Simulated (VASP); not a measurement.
Runs of VASP 6.6.1 on YTl. It takes space group Pm-3m (No. 221, cubic). Conventional cell: a = 3.751 Å, b = 3.751 Å, c = 3.751 Å, α = 90.00°, β = 90.00°, γ = 90.00°. Around Y (site symmetry m-3m) lie 8 Tl at 3.25 Å. Around Tl (site symmetry m-3m) lie 8 Y at 3.25 Å. 

| task | cell | smearing | gap on the mesh (eV) | pressure (GPa) |
| --- | --- | --- | --- | --- |
| electric field gradients | atom 1 (Y) moved by [0.05, 0.0, 0.0] A, crystal datasets | fermi-dirac 0.08 eV | none | (a) |
| single point | as given | tetrahedron | none | 2.2 |
| single point | as given | methfessel-paxton 0.15 eV | none | 2.5 |
| single point | as given | gaussian 0.05 eV | none | 2.2 |

Alike in all rows: level PBE; potentials or basis VASP PAW PBE potentials, release 64 (Y_sv, Tl_d); no spin polarisation; k mesh 11 × 11 × 11; cutoff (eV) 520.

Question: Fill in the values left out.

Answer: (a) 2.4.

Caveats: tetrahedron occupations give inexact forces and stress in metals (some runs).

A k mesh can miss the band edges, and the runs leave out spin-orbit coupling on Tl, Y.

A gap of «none» marks a metal or a gap under the smearing width.

Time and hardware: 4 timed runs behind this (inputs of 2 atoms) took 32 to 96 s of wall time each, on one MPI rank of AMD EPYC 9R14 (Zen 4). Launch command: `mpirun -np 1 vasp_std > vasp.out`. The hosts were shared with other jobs, which can slow a run.
